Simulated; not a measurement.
**Fitting the PBEsol energy curve of AgZn**

The structure is cubic, space group Pm-3m (No. 221). Conventional cell: a = 3.156 Å, b = 3.156 Å, c = 3.156 Å, α = 90.00°, β = 90.00°, γ = 90.00°. Ag (site symmetry m-3m) has 8 Zn at 2.73 Å as nearest neighbours. Zn (site symmetry m-3m) has 8 Ag at 2.73 Å as nearest neighbours.

The cell was scaled at fixed shape and fractions and run with an electronic-structure code, all-electron LAPW, scalar-relativistic; PBEsol, k mesh 8 × 8 × 8 on the cell of 2 atoms, fermi-dirac occupations of 0.05 eV, no spin polarisation, no spin-orbit coupling. Energies are those that the program minimises, any entropy of the smearing included. For a metal such a mesh isn't converged to the digits shown.

```tsv
V (Å³/atom)	energy over the lowest row (meV/atom)
14.7744	3.95
15.0887	0.00
15.4031	?
15.7174	6.03
16.0318	14.90
16.3461	27.02
16.6605	41.99
```

Problem. Fit the third-order Birch-Murnaghan form, give V0, B0 and B′, and predict the energy left open.

Solution. With y = (V0/V)^(2/3), E = E0 + (9 V0 B0/16) [(y - 1)³ B′ + (y - 1)² (6 - 4y)]. Least squares through the rows shown give V0 = 15.1830 Å³/atom, E0 = -0.21 meV, B0 = 114.5 GPa (1 eV/Å³ = 160.218 GPa) and B′ = 5.36, with a largest miss of 0.01 meV. At V = 15.4031 the form with these constants gives 0.90 meV; the run gave 0.89 meV an atom.

The PBEsol equation of state behind this (2 atoms in its input) took 71 s (wall time) on one thread of AMD EPYC 7R13 (Zen 3). The host was shared, and the program was a development build.
